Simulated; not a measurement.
# Trends among crystals of one structure type (Fm-3m)

All 4 crystals share space group Fm-3m (No. 225) and the same kinds of sites, 2 atoms in the primitive cell. They are database entries and needn't be the stable phases. The set is a selection: crystals with an unstable lattice, a very soft shear in a metal or doubtful stress slopes were left out. Cells are relaxed by PAW under the functional.

Quantity: elastic moduli (Hill averages, relaxed ions; θ_D from sound speeds over directions). Level: PBEsol, all-electron LAPW, scalar-relativistic.

| crystal | cell (conventional) | k mesh | smearing (eV) |
| --- | --- | --- | --- |
| YN | a = 4.856 Å | 16×16×16 | 0.10 |
| YS | a = 5.461 Å | 14×14×14 | 0.10 |
| YAs | a = 5.748 Å | 14×14×14 | 0.08 |
| YSe | a = 5.691 Å | 14×14×14 | 0.05 |

Task: Rank them by ν, lowest first.
A. YSe
B. YN
C. YS
D. YAs

Result: B (0.200), D (0.230), C (0.298), A (0.329).

All values:

| crystal | B (GPa) | G (GPa) | C11 (GPa) | C44 (GPa) | ν | θ_D (K) |
| --- | --- | --- | --- | --- | --- | --- |
| YN | 171 | 128 | 347 | 126 | 0.200 | 628 |
| YS | 103 | 48.2 | 258 | 24.3 | 0.298 | 355 |
| YAs | 82.5 | 54.4 | 200 | 39.2 | 0.230 | 348 |
| YSe | 87.1 | 33.7 | 219 | 13.0 | 0.329 | 244 |

Keep in mind: the gap is closed or tiny at this level, so small that the run used smearing; responses move with mesh and smearing (YN); responses of metals move with mesh and smearing (YS, YAs, YSe); the softest shear constant rests on one k mesh, and a soft shear can herald a distortion on cooling (YS, YSe).

Timing: 4 timed runs behind this (PBEsol elastic-constant; inputs of 2 atoms) took 4.8 to 10 min of wall time each, on one thread of various Arm Neoverse and Intel Xeon processors. Launch command of the longest: `dft run input.yaml --threads 1 --pin off --max-ram 2560MiB --backend cpu --events-out ev --progress --plain --runs-dir out`. The hosts were shared with other jobs. The program was a development build.
